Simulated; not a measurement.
Input, command and steps of a relaxation.

```yaml
crystal:
  lattice:
    - [4.4024353324, 0.0, -0.0137739539]
    - [0.0, 2.9173949697, 0.0]
    - [-0.5670563317, 0.0, 4.4802628302]
  atoms:
    - { symbol: V, position: [0.7698862037, 0.0, 0.7329776288] }
    - { symbol: V, position: [0.2301137963, 0.0, 0.2670223712] }
    - { symbol: V, position: [0.2698862037, 0.5, 0.7329776288] }
    - { symbol: V, position: [0.7301137963, 0.5, 0.2670223712] }
    - { symbol: H, position: [0.5, 0.0, 0.0] }
    - { symbol: H, position: [0.0, 0.5, 0.0] }
basis:
  ecutwfc: 500
kpoints:
  mp_grid: { grid: [8, 12, 8] }
hamiltonian:
  xc: r2scan
scf:
  occupations: { method: gaussian, width: 0.1 }
output:
  forces: true
  stress: true
  eigenvalues: true
relax:
  adjacent_minimum: "off"
  f_tol: 0.008
  max_steps: 40
  cell: { stress_tol: 0.015, fix: [c, angles] }
```

```bash
dft run input.yaml --threads 1 --pin off --max-ram 2560MiB --backend cpu --events-out ev --progress --plain --runs-dir out
```

All numbers below come from DFT r2SCAN, scalar-relativistic, plane waves, PAW.

Of 6 frames 5 are shown, positions in Å and forces in eV/Å; the SCF threshold varies from step to step. Steps run on the plane waves of an earlier cell, with a Pulay correction in the pressure. The basis is chosen afresh for the last frame, the zero of the energies, and at times for earlier ones too; energy and pressure can step there, also at an unchanged geometry. Where two frames share a geometry here, they differ by under 2 meV/atom and 0.3 GPa.

```xyz
6
Lattice="4.4024 0.0000 -0.0138 0.0000 2.9174 0.0000 -0.5671 0.0000 4.4803" Properties=species:S:1:pos:R:3:forces:R:3 pbc="T T T" step=1 free_energy_over_end_meV_per_atom=0.27 pressure_GPa=-2.00
V     2.9737    0.0000    3.2733    0.0335    0.0000    0.0610
V     0.8616    0.0000    1.1932   -0.0335    0.0000   -0.0610
V     0.7725    1.4587    3.2802    0.0335    0.0000    0.0610
V     3.0629    1.4587    1.1863   -0.0335    0.0000   -0.0610
H     2.2012    0.0000   -0.0069    0.0000    0.0000    0.0000
H     0.0000    1.4587    0.0000    0.0000    0.0000    0.0000
6
Lattice="4.3911 0.0000 -0.0145 0.0000 2.9104 0.0000 -0.5663 0.0000 4.4804" Properties=species:S:1:pos:R:3:forces:R:3 pbc="T T T" step=2 free_energy_over_end_meV_per_atom=0.01 pressure_GPa=-1.08
V     2.9718    0.0000    3.2763   -0.0207    0.0000    0.0126
V     0.8530    0.0000    1.1896    0.0207    0.0000   -0.0126
V     0.7762    1.4552    3.2835   -0.0207    0.0000    0.0126
V     3.0486    1.4552    1.1823    0.0207    0.0000   -0.0126
H     2.1955    0.0000   -0.0072    0.0000    0.0000    0.0000
H     0.0000    1.4552    0.0000    0.0000    0.0000    0.0000
6
Lattice="4.3896 0.0000 -0.0146 0.0000 2.9122 0.0000 -0.5662 0.0000 4.4804" Properties=species:S:1:pos:R:3:forces:R:3 pbc="T T T" step=3 free_energy_over_end_meV_per_atom=-0.01 pressure_GPa=-1.13
V     2.9693    0.0000    3.2765   -0.0061    0.0000    0.0070
V     0.8542    0.0000    1.1893    0.0061    0.0000   -0.0070
V     0.7744    1.4561    3.2838   -0.0061    0.0000    0.0070
V     3.0490    1.4561    1.1820    0.0061    0.0000   -0.0070
H     2.1948    0.0000   -0.0073    0.0000    0.0000    0.0000
H     0.0000    1.4561    0.0000    0.0000    0.0000    0.0000
6
Lattice="4.3871 0.0000 -0.0147 0.0000 2.9137 0.0000 -0.5660 0.0000 4.4804" Properties=species:S:1:pos:R:3:forces:R:3 pbc="T T T" step=4 free_energy_over_end_meV_per_atom=-0.02 pressure_GPa=-1.11
V     2.9669    0.0000    3.2768    0.0003    0.0000    0.0000
V     0.8542    0.0000    1.1889   -0.0003    0.0000    0.0000
V     0.7734    1.4568    3.2841    0.0003    0.0000    0.0000
V     3.0477    1.4568    1.1816   -0.0003    0.0000    0.0000
H     2.1936    0.0000   -0.0074    0.0000    0.0000    0.0000
H     0.0000    1.4568    0.0000    0.0000    0.0000    0.0000
6
Lattice="4.3867 0.0000 -0.0147 0.0000 2.9137 0.0000 -0.5660 0.0000 4.4804" Properties=species:S:1:pos:R:3:forces:R:3 pbc="T T T" step=6 free_energy_over_end_meV_per_atom=0.00 pressure_GPa=-1.10
V     2.9666    0.0000    3.2767    0.0005    0.0000    0.0010
V     0.8541    0.0000    1.1890   -0.0005    0.0000   -0.0010
V     0.7733    1.4568    3.2841    0.0005    0.0000    0.0010
V     3.0474    1.4568    1.1816   -0.0005    0.0000   -0.0010
H     2.1933    0.0000   -0.0074    0.0000    0.0000    0.0000
H     0.0000    1.4568    0.0000    0.0000    0.0000    0.0000
```

Time: 5.1 min on 1 thread of Arm Neoverse V2, with other jobs on the host, peak memory 0.79 GiB.